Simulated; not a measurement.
MgSe: pressure against volume scale

Results calculated with an electronic-structure code, not measured. Free energy against uniform scaling of the volume at fixed shape and fractions; periodic cell, basis, potentials, k mesh and filling as listed.

The cell before it is scaled or strained (space group F-43m, No. 216):
```
CELL_PARAMETERS angstrom
0.00000 2.96890 2.96890
2.96890 0.00000 2.96890
2.96890 2.96890 0.00000
ATOMIC_POSITIONS crystal
Mg 0.00000 0.00000 0.00000
Se 0.25000 0.25000 0.25000
```

Settings of every row: functional PBE; dispersion none; potentials PAW; wave cutoff 500 eV; density cutoff 2000 eV; k mesh 5x5x5; k shift 0x0x0; occupations fixed; smearing width 0 eV; spin none.

Limits: the cell comes from a prototype or a list of computed structures and needn't be the stable phase.

| row | volume scale | V (Å³/atom) | pressure (GPa) | energy above lowest point (meV/atom) |
| --- | --- | --- | --- | --- |
| 1 | 0.94 | 24.599 | 4.94 | 33.1 |
| 2 | 0.96 | 25.122 | 3.64 | 19.2 |
| 3 | 0.98 | 25.646 | 2.46 | 9.2 |
| 4 | 1 | 26.169 | 1.4 | 3 |
| 5 | 1.02 | 26.692 | ? | ? |
| 6 | 1.04 | 27.216 | -0.44 | 0 |
| 7 | 1.06 | 27.739 | -1.23 | 2.8 |

Question: what pressure should row 5 give?

Worked fit of pressure. Take u = (V_r/V)^(2/3) − 1 with V_r = 25.907 Å³ an atom, which is twice the finite (Eulerian) strain; such expansions in the strain, on which the Birch-Murnaghan equation of state is built, carry the rest volume and the bulk modulus. The shown rows have u = 0.03514, 0.02072, 0.00677, -0.00669, -0.03233, -0.04453. Least squares give pressure = 1.918 + 79.2 × u + 191.8 × u² GPa; a straight line predicts inner rows, each left out in turn, worse (root mean square 0.12 against 0.0041 GPa). All shown rows lie on it to the printed digit. The pressure vanishes at u = -0.0258, or V = 26.94 Å³ an atom, and there the bulk modulus at fixed shape and fractions is B = −V dP/dV = (2/3)(1 + u) dP/du = 45 GPa. The withheld row has u = -0.0197, so the fit gives 1.918 + 79.2 × (-0.0197) + 191.8 × (-0.0197)² = 0.43 GPa.

The calculation gave 0.43 GPa. The fit meets it to the printed digit.

The other values of row 5: energy above lowest point 0 meV/atom.

Timing: 7 timed runs behind this (inputs of 2 atoms) took 1.1 to 1.7 s of wall time each (median 1.4 s), on one thread (processor not recorded). The program was a development build.
